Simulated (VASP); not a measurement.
# SnS (F-43m) in VASP: a series of runs

One crystal, SnS, is run at these levels: PBEsol; tasks: single point.

All numbers are computed with VASP 6.6.1; they aren't measurements. Logs are shortened: lines on timing, memory, paths and dates and some standing lists are left out, and cuts for length are marked.

## Step 1: Starting point

It takes space group F-43m (No. 216, cubic). Conventional cell: a = 6.530 Å, b = 6.530 Å, c = 6.530 Å, α = 90.00°, β = 90.00°, γ = 90.00°. Around Sn (site symmetry -43m) lie 4 S at 2.83 Å. S (site symmetry -43m) is surrounded by 4 Sn at 2.83 Å.

Measurements of this composition are mostly on another form, of space group No. 62.

## Step 2: Single point, PBEsol, spin-orbit coupling, no magnetisation

The input, INCAR:

```
SYSTEM = SnS
PREC = Accurate
ENCUT = 460
EDIFF = 1E-7
ISMEAR = 0
SIGMA = 0.02
LREAL = .False.
LASPH = .True.
NELM = 100
ALGO = Normal
ISIF = 2
LWAVE = .False.
LCHARG = .False.
LNONCOLLINEAR = .True.
MAGMOM = 0 0 0 0 0 0
LORBIT = 11
LSORBIT = .True.
GGA_COMPAT = .False.
GGA = PS
NBANDS = 36
```

The input, KPOINTS:

```
regular mesh
0
Gamma
  4 4 4
  0 0 0
```

The input, POSCAR:

```
SnS
1.0
    0.0000000000      3.2651420000      3.2651420000
    3.2651420000      0.0000000000      3.2651420000
    3.2651420000      3.2651420000      0.0000000000
Sn S
1 1
Direct
    0.0000000000      0.0000000000      0.0000000000
    0.2500000000      0.2500000000      0.2500000000
```

Potentials or basis: VASP PAW PBE potentials, release 64 (Sn_d, S).

Launch:

```bash
> cat potpaw_PBE.64/Sn_d/POTCAR potpaw_PBE.64/S/POTCAR > POTCAR
> mpirun -np 1 vasp_ncl > vasp.out
```

OUTCAR:

```text
SYSTEM = SnS
   PREC = Accurate
   ENCUT = 460
   EDIFF = 1E-7
   ISMEAR = 0
   LREAL = .False.
   LASPH = .True.
   NELM = 100
   ISIF = 2
   LNONCOLLINEAR = .True.
   LORBIT = 11
   LSORBIT = .True.
   GGA = PS

 Found     10 irreducible k-points:

 Following reciprocal coordinates:
            Coordinates               Weight
  0.000000  0.000000  0.000000      1.000000
  0.250000  0.000000  0.000000      4.000000
 -0.250000  0.000000  0.000000      4.000000
  0.500000  0.000000  0.000000      4.000000
  0.250000  0.250000  0.000000      6.000000
  0.500000  0.250000  0.000000     12.000000
   k-points           NKPTS =     10   k-points in BZ     NKDIM =     10   number of bands    NBANDS=     36
   number of dos      NEDOS =    301   number of ions     NIONS =      2
   total plane-waves  NPLWV =  32768
   dimension x,y,z NGX =    32 NGY =   32 NGZ =   32
   dimension x,y,z NGXF=    64 NGYF=   64 NGZF=   64
   ions per type =               1   1
   NGX,Y,Z   is equivalent  to a cutoff of  11.52, 11.52, 11.52 a.u.
   NGXF,Y,Z  is equivalent  to a cutoff of  23.04, 23.04, 23.04 a.u.
 SYSTEM =  SnS
   PREC   = accura    normal or accurate (medium, high low for compatibility)
   ISTART =      0    job   : 0-new  1-cont  2-samecut
   ICHARG =      2    charge: 1-file 2-atom 10-const
   ISPIN  =      1    spin polarized calculation?
   LNONCOLLINEAR =      T non collinear calculations
   LSORBIT =      T    spin-orbit coupling
   LASPH  =      T    aspherical Exc in radial PAW
   ENCUT  =  460.0 eV  33.81 Ry    5.81 a.u.   8.08  8.08  8.08*2*pi/ulx,y,z
   NELM   =    100;   NELMIN=  2; NELMDL= -5     # of ELM steps
   EDIFF  = 0.1E-06   stopping-criterion for ELM
   LREAL  =      F    real-space projection
   EDIFFG = 0.1E-05   stopping-criterion for IOM
   NSW    =      0    number of steps for IOM
   IBRION =     -1    ionic relax: 0-MD 1-quasi-New 2-CG
   NFREE  =      0    steps in history (QN), initial steepest desc. (CG)
   ISIF   =      2    stress and relaxation
   ISYM   =      2    0-nonsym 1-usesym 2-fastsym
   POTIM  = 0.5000    time-step for ionic-motion
   TEBEG  =    0.0;   TEEND  =   0.0 temperature during run
   PSTRESS=    0.0 pullay stress
   NELECT =      20.0000    total number of electrons
   NUPDOWN=      -1.0000    fix difference up-down
   EMIN   =  10.00;   EMAX   =-10.00  energy-range for DOS
   EFERMI =   0.00;   METHOD = LEGACY
   ISMEAR =     0;   SIGMA  =   0.02  broadening in eV -4-tet -1-fermi 0-gaus
   EFERMI_NEDOS =   21; number of points for ismear=-14 and -15
   IALGO  =     38    algorithm
   IMIX   =      4    mixing-type and parameters
     AMIX     =   0.40;   BMIX     =  1.00
     AMIX_MAG =   1.60;   BMIX_MAG =  1.00
  volume/ion in A,a.u.               =      34.81       234.91
  Fermi-wavevector in a.u.,A,eV,Ry     =   1.080205  2.041291 15.875854  1.166842
  Thomas-Fermi vector in A             =   2.216190
   LORBIT       =     11    0 simple, 1 ext, 2 COOP (PROOUT), +10 PAW based schemes
   GGA     = PS    functional components
   LHFCALC =     F    Hartree Fock is set to
   AEXX    =    0.0000 exact exchange contribution
   IVDW    =     0    specifies the selected vdW correction
   LEPSILON=     F    determine dielectric tensor
   LRPA    =     F    only Hartree local field effects (RPA)
 Gauss-broadening in eV      SIGMA  =   0.02
  energy-cutoff  :      460.00
  volume of cell :       69.62
 maximum number of plane-waves:      3176
   NGX = 17   NGY = 17   NGZ = 17

 number of electron      20.0000005 magnetization      -0.0000000     -0.0000000     -0.0000000

 number of electron      20.0000005 magnetization       0.0000000     -0.0000000     -0.0000000

 number of electron      20.0000005 magnetization       0.0000000      0.0000000     -0.0000000

 number of electron      20.0000005 magnetization       0.0000000      0.0000000      0.0000000

 Free energy of the ion-electron system (eV)
  ---------------------------------------------------
  ext. energy  EPLUGINS =         0.00000000
  ---------------------------------------------------
  free energy    TOTEN  =        -8.87912233 eV

  energy without entropy =       -8.87904450  energy(sigma->0) =       -8.87908342

 E-fermi :   3.3252     XC(G=0):  -8.1457

 val. band max:        3.2928497409   @ k =  -0.2500   0.5000   0.2500
 cond. band min:       3.3574656015   @ k =   0.5000   0.5000   0.0000
 fundamental gap:      0.0646158606
 Fermi energy:         3.3251576722

 k-point     1 :       0.0000    0.0000    0.0000
  band No.  band energies     occupation
      1     -18.8960      1.00000
      2     -18.8960      1.00000
      3     -18.8960      1.00000
      4     -18.8960      1.00000
      5     -17.8675      1.00000
      6     -17.8675      1.00000
[... 24 lines left out ...]
     31      10.9989      0.00000
     32      10.9989      0.00000

 k-point     2 :       0.2500    0.0000    0.0000
  band No.  band energies     occupation
      1     -18.8959      1.00000
      2     -18.8953      1.00000
      3     -18.8953      1.00000
      4     -18.8953      1.00000
      5     -17.8665      1.00000
      6     -17.8665      1.00000
[... 24 lines left out ...]
     31      10.2650      0.00000
     32      10.2867      0.00000

 k-point     3 :      -0.2500    0.0000    0.0000
  band No.  band energies     occupation
      1     -18.8959      1.00000
      2     -18.8953      1.00000
      3     -18.8953      1.00000
      4     -18.8953      1.00000
      5     -17.8665      1.00000
      6     -17.8665      1.00000
[... 24 lines left out ...]
     31      10.2650      0.00000
     32      10.2867      0.00000

 k-point     4 :       0.5000    0.0000    0.0000
  band No.  band energies     occupation
      1     -18.8952      1.00000
      2     -18.8952      1.00000
      3     -18.8945      1.00000
      4     -18.8945      1.00000
      5     -17.8656      1.00000
      6     -17.8656      1.00000
[... 24 lines left out ...]
     31      11.4097      0.00000
     32      11.4097      0.00000

 k-point     5 :       0.2500    0.2500    0.0000
  band No.  band energies     occupation
      1     -18.8964      1.00000
      2     -18.8964      1.00000
      3     -18.8941      1.00000
      4     -18.8941      1.00000
      5     -17.8673      1.00000
      6     -17.8673      1.00000
[... 24 lines left out ...]
     31      11.6669      0.00000
     32      11.6669      0.00000

 k-point     6 :       0.5000    0.2500    0.0000
  band No.  band energies     occupation
      1     -18.8974      1.00000
      2     -18.8955      1.00000
      3     -18.8934      1.00000
      4     -18.8924      1.00000
      5     -17.8694      1.00000
      6     -17.8642      1.00000
[... 24 lines left out ...]
     31      11.7663      0.00000
     32      11.7684      0.00000

 [... further k-points ...]

 [bands above 32 left out]

------------------------ aborting loop because EDIFF is reached ----------------------------------------

  FORCE on cell =-STRESS in cart. coord.  units (eV):
  Direction    XX          YY          ZZ          XY          YZ          ZX
  --------------------------------------------------------------------------------------
  -------------------------------------------------------------------------------------
  Total       -0.8177594     -0.8177594     -0.8177594     -0.0000000     -0.0000000     -0.0000000
  in kB      -18.8191470    -18.8191470    -18.8191470     -0.0000000     -0.0000000     -0.0000000
  external PRESSURE =     -18.8191470 kB  Pullay stress =       0.0000000 kB

 VOLUME and BASIS-vectors are now :
 -----------------------------------------------------------------------------
  energy-cutoff  :      460.00
  volume of cell :       69.62
      direct lattice vectors                 reciprocal lattice vectors
     0.000000000  3.265142000  3.265142000    -0.153132697  0.153132697  0.153132697
     3.265142000  0.000000000  3.265142000     0.153132697 -0.153132697  0.153132697
     3.265142000  3.265142000  0.000000000     0.153132697  0.153132697 -0.153132697

 POSITION                                       TOTAL-FORCE (eV/Angst)
 -----------------------------------------------------------------------------------
      0.00000      0.00000      0.00000        -0.000000      0.000000      0.000000
      1.63257      1.63257      1.63257         0.000000     -0.000000     -0.000000
 -----------------------------------------------------------------------------------
    total drift:                                0.000000      0.000000      0.000000

  FREE ENERGIE OF THE ION-ELECTRON SYSTEM (eV)
  ---------------------------------------------------
  free  energy   TOTEN  =        -8.8791223299 eV

  energy  without entropy=       -8.8790445025  energy(sigma->0) =       -8.87908342

 Spin-Orbit-Coupling matrix elements

 Ion:    1  E_soc:     -0.0817828
 l=   1
     0.0000000    -0.0074905    -0.0074905
    -0.0074905     0.0000000    -0.0074905
    -0.0074905    -0.0074905     0.0000000
 l=   2
     0.0000000    -0.0012387     0.0000000    -0.0012387    -0.0049012
    -0.0012387     0.0000000    -0.0036759    -0.0012387    -0.0012253
     0.0000000    -0.0036759     0.0000000    -0.0036759     0.0000000
    -0.0012387    -0.0012387    -0.0036759     0.0000000    -0.0012253
    -0.0049012    -0.0012253     0.0000000    -0.0012253     0.0000000
 l=   3
     0.0000000     0.0000000     0.0000000     0.0000000     0.0000000     0.0000000     0.0000000
     0.0000000     0.0000000     0.0000000     0.0000000     0.0000000     0.0000000     0.0000000
     0.0000000     0.0000000     0.0000000     0.0000000     0.0000000     0.0000000     0.0000000
     0.0000000     0.0000000     0.0000000     0.0000000     0.0000000     0.0000000     0.0000000
     0.0000000     0.0000000     0.0000000     0.0000000     0.0000000     0.0000000     0.0000000
     0.0000000     0.0000000     0.0000000     0.0000000     0.0000000     0.0000000     0.0000000
     0.0000000     0.0000000     0.0000000     0.0000000     0.0000000     0.0000000     0.0000000

 Ion:    2  E_soc:     -0.0032819
 l=   1
     0.0000000    -0.0005470    -0.0005470
    -0.0005470     0.0000000    -0.0005470
    -0.0005470    -0.0005470     0.0000000
 l=   2
     0.0000000     0.0000000     0.0000000     0.0000000     0.0000000
     0.0000000     0.0000000     0.0000000     0.0000000     0.0000000
     0.0000000     0.0000000     0.0000000     0.0000000     0.0000000
     0.0000000     0.0000000     0.0000000     0.0000000     0.0000000
     0.0000000     0.0000000     0.0000000     0.0000000     0.0000000
 l=   3
     0.0000000     0.0000000     0.0000000     0.0000000     0.0000000     0.0000000     0.0000000
     0.0000000     0.0000000     0.0000000     0.0000000     0.0000000     0.0000000     0.0000000
     0.0000000     0.0000000     0.0000000     0.0000000     0.0000000     0.0000000     0.0000000
     0.0000000     0.0000000     0.0000000     0.0000000     0.0000000     0.0000000     0.0000000
     0.0000000     0.0000000     0.0000000     0.0000000     0.0000000     0.0000000     0.0000000
     0.0000000     0.0000000     0.0000000     0.0000000     0.0000000     0.0000000     0.0000000
     0.0000000     0.0000000     0.0000000     0.0000000     0.0000000     0.0000000     0.0000000

 total charge

# of ion       s       p       d       tot
------------------------------------------
    1        1.413   0.633   9.975  12.020
    2        1.365   2.273   0.000   3.638
--------------------------------------------------
tot          2.777   2.906   9.975  15.658

 magnetization (x)

# of ion       s       p       d       tot
------------------------------------------
    1       -0.000   0.000   0.000  -0.000
    2        0.000   0.000   0.000   0.000
--------------------------------------------------
tot         -0.000   0.000   0.000  -0.000

 magnetization (y)

# of ion       s       p       d       tot
------------------------------------------
    1        0.000   0.000   0.000   0.000
    2        0.000  -0.000   0.000  -0.000
--------------------------------------------------
tot          0.000  -0.000   0.000  -0.000

 magnetization (z)

# of ion       s       p       d       tot
------------------------------------------
    1       -0.000  -0.000  -0.000  -0.000
    2       -0.000  -0.000   0.000  -0.000
--------------------------------------------------
tot         -0.000  -0.000  -0.000  -0.000
```

It took 50 s on 1 thread of Intel Xeon Platinum 8375C at 2.90GHz (Ice Lake), shared host; peak memory 0.32 GiB.

These settings aren't checked as converged: the numbers below hold their error.

What came out:

```yaml
Free_energy: -8.8791 eV
Pressure: -1.9 GPa
Valence_electrons_inside_the_program's_atomic_spheres: Sn 12.02; S 3.64
```

Caveat: the k mesh is coarse (spacing up to 0.42 Å⁻¹), so the values aren't converged; the PAW data sets were made with another functional, which shifts forces and pressure a little.

## Step 3: Single point, PBEsol, spin-orbit coupling, no magnetisation

Changes to INCAR since step 2:

```diff
@@ -2,3 +2,3 @@
 PREC = Accurate
-ENCUT = 460
+ENCUT = 340
 EDIFF = 1E-7
```

The input, KPOINTS:

```
regular mesh
0
Gamma
  5 5 5
  0 0 0
```

POSCAR is that of step 2.

Potentials or basis: VASP PAW PBE potentials, release 64 (Sn_d, S).

Launch:

```bash
> cat potpaw_PBE.64/Sn_d/POTCAR potpaw_PBE.64/S/POTCAR > POTCAR
> mpirun -np 1 vasp_ncl > vasp.out
```

Wall time 55 s (1 thread of Intel Xeon Platinum 8375C at 2.90GHz (Ice Lake), shared host); peak memory 0.24 GiB.

The run converged, but some of its settings lie outside the range that counts as converged, so its numbers aren't taken as properties of the crystal.

Results:

```
Free energy                                           : -8.8692 eV
Pressure                                              : -2.0 GPa
Valence electrons inside the program's atomic spheres : Sn 12.02; S 3.64
```

Caveat: the PAW data sets were made with another functional, which shifts forces and pressure a little.

## Step 4: Single point, PBEsol, spin-orbit coupling, no magnetisation

Changes to INCAR since step 3:

```diff
@@ -2,3 +2,3 @@
 PREC = Accurate
-ENCUT = 340
+ENCUT = 280
 EDIFF = 1E-7
```

The input, KPOINTS:

```
regular mesh
0
Gamma
  6 6 6
  0 0 0
```

POSCAR is that of step 3.

Launch:

```bash
> cat potpaw_PBE.64/Sn_d/POTCAR potpaw_PBE.64/S/POTCAR > POTCAR
> mpirun -np 1 vasp_ncl > vasp.out
```

Run time: 71 s. Hardware: 1 thread of Intel Xeon Platinum 8375C at 2.90GHz (Ice Lake), shared host; peak memory 0.25 GiB.

These settings aren't checked as converged: the numbers below hold their error.

What came out:

- Free energy: -8.8637 eV
- Valence electrons inside the program's atomic spheres: Sn 12.01; S 3.65

Caveat: the cutoff is under 1.25 times the usual one of these potentials, so pressure, stress and relaxed cells hold a basis-set (Pulay) error; the PAW data sets were made with another functional, which shifts forces and pressure a little.

## Step 5: Single point, PBEsol, spin-orbit coupling, no magnetisation

Changes to INCAR since step 4:

```diff
@@ -2,3 +2,3 @@
 PREC = Accurate
-ENCUT = 280
+ENCUT = 460
 EDIFF = 1E-7
```

The input, KPOINTS:

```
regular mesh
0
Gamma
  5 5 5
  0 0 0
```

POSCAR is that of step 4.

Launch:

```bash
> cat potpaw_PBE.64/Sn_d/POTCAR potpaw_PBE.64/S/POTCAR > POTCAR
> mpirun -np 1 vasp_ncl > vasp.out
```

Run time: 91 s. Hardware: 1 thread of Intel Xeon Platinum 8375C at 2.90GHz (Ice Lake), shared host; peak memory 0.31 GiB.

These settings aren't checked as converged: the numbers below hold their error.

Results:

| Quantity | Value |
| --- | --- |
| Free energy | -8.8713 eV |
| Pressure | -1.8 GPa |
| Valence electrons inside the program's atomic spheres | Sn 12.02; S 3.64 |

Caveat: the PAW data sets were made with another functional, which shifts forces and pressure a little.

## Step 6: For comparison

An earlier run on the cell as given: functional PBE; potentials or basis VASP PAW PBE potentials, release 64 (Sn_d, S); cutoff 520 eV; k mesh 7 × 7 × 7; occupations fermi-dirac, width 0.05 eV; no spin polarisation.

- Pressure: -0.1 GPa
- Band gap on the k mesh: 0.40 eV, indirect (least direct gap 0.81 eV)
